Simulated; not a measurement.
## SnS: phonons with PBE

The system is SnS.

```
CELL_PARAMETERS angstrom
0.00000 3.26514 3.26514
3.26514 0.00000 3.26514
3.26514 3.26514 0.00000
ATOMIC_POSITIONS crystal
Sn 0.00000 0.00000 0.00000
S 0.25000 0.25000 0.25000
```

Measurements of this composition are mostly on another form, of space group No. 62.

```json
{
 "Program": "unnamed code",
 "Task": "phonons",
 "Functional": "PBE",
 "Potentials or basis": "all-electron LAPW, scalar-relativistic",
 "Cutoff": "188 eV (chosen from the basis error)",
 "Basis error allowed": "0.002 eV/atom",
 "k mesh": "7 × 7 × 7",
 "Occupations": "fermi-dirac, width 0.05 eV",
 "Spin": "no spin polarisation"
}
```

- Band gap on the k mesh: 0.40 eV, indirect (least direct gap 0.81 eV)
- Highest phonon frequency at Γ, LO-TO splitting left out: 146 cm⁻¹

Levels at points of the mesh, in eV from the valence-band top:
```tsv
k point	band 14	band 15	band 16	band 17	band 18	band 19	band 20	band 21	band 22
(0.00, 0.00, 0.00)	-12.80	-4.82	-2.21	-2.21	-2.21	1.98	1.98	1.98	5.62
```

Phonon frequencies in cm⁻¹ (negative: imaginary):
```tsv
q point	frequencies
(0.000, 0.000, 0.000)	0 0 0 146 146 146
```

Run time: 47 s on 1 thread of Arm Neoverse V1 (shared host), peak memory 0.32 GiB.

Caveat: spin-orbit coupling is left out, which moves the levels of the heavy elements; an odd mesh through Γ misses points on the zone boundary, where band edges often lie.
